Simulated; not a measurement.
**CO2 with arsenic replacing O: gradients before and after relaxing the atoms**

Start: a supercell of CO2 (space group Pbcn) built from a computed structure from the Materials Project (it need not be an observed phase), with all atoms left at the host's positions.

```xyz
48
Lattice="-4.7845 6.3155 5.6789 4.7845 -6.3155 5.6789 4.7845 6.3155 -5.6789" Properties=species:S:1:pos:R:3 pbc="T T T"
C     2.3923    5.3871    4.2592
C     2.3923    5.3871   -1.4197
C     2.3923   -0.9284    4.2592
C    -2.3923    5.3871    4.2592
C     0.0000    2.2294    4.2592
C     4.7845   -4.0862    4.2592
C     4.7845    2.2294   -1.4197
C     4.7845    2.2294    4.2592
C     0.0000    4.0862    1.4197
C     0.0000    4.0862    7.0986
C     0.0000   10.4017    1.4197
C     4.7845    4.0862    1.4197
C     2.3923    0.9284    1.4197
C     2.3923    0.9284    7.0986
C     2.3923    7.2439    1.4197
C     7.1768    0.9284    1.4197
As    3.3538    0.9241    0.7586
O     3.3538    0.9241    6.4375
O     3.3538    7.2397    0.7586
O     8.1384    0.9241    0.7586
O     1.4307    0.9241    2.0808
O     1.4307    0.9241    7.7597
O     1.4307    7.2397    2.0808
O     6.2153    0.9241    2.0808
O     3.8230    4.0819    0.7586
O     3.8230    4.0819    6.4375
O    -0.9616    4.0819    6.4375
O     3.8230   -2.2336    6.4375
O     0.9616    2.2336    4.9203
O     0.9616    2.2336   -0.7586
O     5.7461    2.2336   -0.7586
O     0.9616    8.5492   -0.7586
O     0.9616    4.0819    2.0808
O     5.7461   -2.2336    2.0808
O     5.7461    4.0819   -3.5980
O     5.7461    4.0819    2.0808
O     3.8230    2.2336    3.5980
O    -0.9616    8.5492    3.5980
O    -0.9616    2.2336    9.2769
O    -0.9616    2.2336    3.5980
O     3.3538    5.3914    3.5980
O     3.3538    5.3914   -2.0808
O     3.3538   -0.9241    3.5980
O    -1.4307    5.3914    3.5980
O     1.4307    5.3914    4.9203
O     1.4307    5.3914   -0.7586
O     1.4307   -0.9241    4.9203
O    -3.3538    5.3914    4.9203
```

Atom numbers follow the list; atoms alike are taken as one site, whose name carries the number of the first.

The numbers come from a DFT calculation (PBE, plane waves and PAW, scalar-relativistic, 420 eV cutoff, Γ-centred 2×3×3 k-points, Fermi–Dirac smearing 0.01 eV, cell charge -1).

The largest force at the start is 85 eV/Å. Relaxing the ions at fixed cell moves them by 0.616 Å at most (atom 43, O) and 0.363 Å rms.

| site | atom | moved (Å) | first shell before | first shell after | V_zz before (10²¹ V/m²) | η before |
| --- | --- | --- | --- | --- | --- | --- |
| C7 | 7 | 0.210 | 2 O at 1.17 Å, angle 180° | 2 O at 1.17 Å, angle 173° | -3.00 | 0.01 |
| C10 | 10 | 0.234 | 2 O at 1.17 Å, angle 180° | 2 O at 1.17 Å, angle 172° | -2.90 | 0.02 |
| C13 | 13 | 0.225 | 1 O at 1.17 Å, 1 As at 1.17 Å, angle 180° | 1 O at 1.20 Å, 1 As at 1.74 Å, angle 180° | 2.24 | 0.08 |
| As | 17 | 0.524 | 1 C at 1.17 Å | 1 C at 1.74 Å | -51.3 | 0.01 |
| O21 | 21 | 0.556 | 1 C at 1.17 Å | 1 C at 1.20 Å | 6.04 | 0.06 |
| O27 | 27 | 0.573 | 1 C at 1.17 Å | 1 C at 1.17 Å | 7.06 | 0.03 |
| O33 | 33 | 0.440 | 1 C at 1.17 Å | 1 C at 1.17 Å | 7.08 | 0.02 |
| O34 | 34 | 0.324 | 1 C at 1.17 Å | 1 C at 1.17 Å | 7.18 | 0.01 |
| O43 | 43 | 0.616 | 1 C at 1.17 Å | 1 C at 1.16 Å | 6.99 | 0.12 |
| O44 | 44 | 0.345 | 1 C at 1.17 Å | 1 C at 1.17 Å | 7.27 | 0.14 |

(1) What are V_zz and η after the relaxation?

Answers

(1) 

| site | atom | V_zz after | η after | change of V_zz |
| --- | --- | --- | --- | --- |
| C7 | 7 | -2.96 | 0.03 | +0.04 |
| C10 | 10 | -2.97 | 0.03 | -0.07 |
| C13 | 13 | -3.19 | 0.13 | -5.43 |
| As | 17 | 17.94 | 0.01 | +69.25 |
| O21 | 21 | 4.75 | 0.19 | -1.29 |
| O27 | 27 | 7.32 | 0.22 | +0.26 |
| O33 | 33 | 7.07 | 0.07 | -0.01 |
| O34 | 34 | 7.41 | 0.16 | +0.23 |
| O43 | 43 | 6.91 | 0.02 | -0.08 |
| O44 | 44 | 7.63 | 0.26 | +0.36 |

The largest change of V_zz is on As, from -51.3 to 17.94. In per cent, |V_zz| changes by -1 to +2 on C, -21 to +5 on O (all sites that start above 0.5, bar those whose gradient vanishes or changes sign or whose main axis turns by over 40°). Where |V_zz| stays above 0.1 and the axes keep their order, η moves most on O27, from 0.03 to 0.22. On C13 V_xx and V_yy change places (or their axes turn by over 50°), so the two values of η hide a larger change. V_zz changes sign on As (axis turned by 18°), C13 (axis turned by 17°). The table leaves out 38 of the 48 sites, with |V_zz| up to 7.46; their tensors move by 4.20 at most along any direction. The statements above cover all sites. The host's own positions weren't relaxed first, so part of the change far from the defect can be the host's relaxation.

The defect repeats with the cell of 48 atoms, so it feels its images: sites between two images don't show the values beside a lone defect, and zeros or small values of η there can come from the images' arrangement. C and O carry a gradient in the pure host already, so the values there aren't the defect's effect alone. A uniform background compensates the cell's charge.
Before: The cell keeps the host's lattice, where the PBE pressure is 11 GPa (in a charged cell this depends on the convention for the mean potential). The neighbours have not yet relaxed around the defect (largest force 85 eV/Å), so the values at and beside it are those of a strained start, not of the defect in a real crystal.

Timing: of two timed runs behind this (inputs of 48 atoms), the shorter took 46 s of wall time and the longer 6.3 min, on 4 threads of Intel Xeon Platinum 8488C (Sapphire Rapids). Launch command: `dft run input.yaml --threads 4 --pin off --max-ram 8192MiB --backend cpu --events-out ev --progress --plain --runs-dir out`. The machines were shared with other jobs. The program was a development build.
